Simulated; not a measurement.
Runs of the program on CaNi2. It takes space group Fd-3m (No. 227, cubic). The conventional cell has a = 7.125 Å, b = 7.125 Å, c = 7.125 Å, α = 90.00°, β = 90.00°, γ = 90.00°. Ni (site symmetry -3m) has 6 Ni at 2.52 Å as nearest neighbours. Ca (site symmetry -43m) has 12 Ni at 2.95 Å and 4 Ca at 3.09 Å as nearest neighbours. The cell is a database's computed one.

```csv
level,cell,cutoff (eV),target pressure (GPa),gap on the mesh (eV),pressure (GPa),moment (μB),relaxed volume (Å³/atom)
BLYP,relaxed,420,-,none,0.0,0.00,(b)
PBE,relaxed,420,-,none,0.0,0.00,(c)
PBEsol,relaxed to 5 GPa,420,5,none,5.0,0.00,-
PBEsol,relaxed,420,-,none,0.0,0.00,14.70
PBEsol,relaxed to 20 GPa,420,20,none,20.0,0.00,-
PBEsol,relaxed to 30 GPa,420,30,none,30.0,0.00,-
PBEsol,relaxed to 10 GPa,420,10,none,10.0,0.00,-
RPBE,relaxed,420,-,none,0.0,0.00,16.17
r2SCAN,relaxed,500,-,none,0.0,0.73,15.04
revPBE,relaxed,420,-,none,0.0,0.00,16.00
LDA,relaxed,420,-,none,0.0,0.00,(a)
PBEsol,relaxed to 2 GPa,420,2,none,2.0,0.00,-
```

Alike in all rows: task relaxation of cell and atoms; potentials or basis built-in PAW; spin collinear, ferromagnetic start; k mesh 7 × 7 × 7; smearing fermi-dirac 0.05 eV.

Q: Fill in the values left out.

A: (a) 14.06; (b) 16.20; (c) 15.53.

Caveats: the plane-wave basis is chosen anew once the cell has moved, so the energies of steps on either side of that aren't comparable; the PAW data sets come from PBE, with cores solved anew for the run's functional, which leaves a small shift of forces and pressure (some runs); the starting moments weren't kept (some runs); the volume moved by over 15 % (some runs); the magnetic or orbital state may not be the lowest (some runs).

A gap of «none» marks a metal or a gap under the smearing width.

Wall times with 6 atoms in the input: PBE cell relaxation, 83 s; LDA cell relaxation, 88 s; PBEsol cell relaxation (6 runs), 77 s to 1.8 min each; revPBE cell relaxation, 1.8 min; RPBE cell relaxation, 2 min; BLYP cell relaxation, 2.1 min; r2SCAN cell relaxation, 2.5 min. They ran on 2 threads of Arm Neoverse N1. The times give a sense of scale, and aren't a controlled comparison. The hosts were shared, so the times are rough. The program was a development build.
